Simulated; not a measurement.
# HgS under changes of volume

One of the cells (21.736 Å³/atom); the others are scaled copies at fixed shape and fractional positions:

```
Hg S
1.0
     0.00000    2.79076    2.79076
     2.79076    0.00000    2.79076
     2.79076    2.79076    0.00000
Hg S
1 1
Direct
  0.00000 0.00000 0.00000
  0.50000 0.50000 0.50000
```

Measurements of this composition are mostly on another form, of space group No. 152.

```yaml
Program: an electronic-structure code
Functional: PBE0
Potentials_or_basis: built-in PAW
Cutoff: "420 eV (not typed: the program's choice for these potentials)"
k_mesh: 6 × 6 × 6
Occupations: fermi-dirac, width 0.05 eV
Spin: no spin polarisation
```

| volume (Å³/atom) | energy over the lowest point (meV/atom) | pressure (GPa) |
| --- | --- | --- |
| 20.431 | 2.94 | 2.0 |
| 20.866 | 0.00 | 0.2 |
| 21.301 | 1.74 | -1.3 |
| 21.736 | ? | ? |
| 22.170 | 16.18 | -3.9 |
| 22.605 | 28.41 | -5.1 |
| 23.040 | 43.44 | -6.0 |

What does the run at 21.736 Å³/atom give?

Energy over the lowest point 7.11 meV/atom; pressure -2.7 GPa.

Worked out: A Birch-Murnaghan fit of order 3 (a polynomial in V^(-2/3)) to the other rows has its minimum at 20.92 Å³/atom with B0 = V·E''(V) = 77 GPa and B' = 4.4. It gives 7.18 meV/atom at 21.736 Å³/atom, against the run's 7.11, and -dE/dV = -2.7 GPa, against -2.7.

Energies are extrapolated to zero smearing.

Caveats: the PAW data sets come from PBE, with cores solved anew for the run's functional, which leaves a small shift of forces and pressure; the thresholds are loose for stress.

Timing: 7 timed runs behind this (PBE0 single point; inputs of 2 atoms) took 16 to 22 s of wall time each (median 18 s), on one NVIDIA H100 GPU, with 2 threads of AMD EPYC 7R13 (Zen 3). The hosts were shared, and the program was a development build.
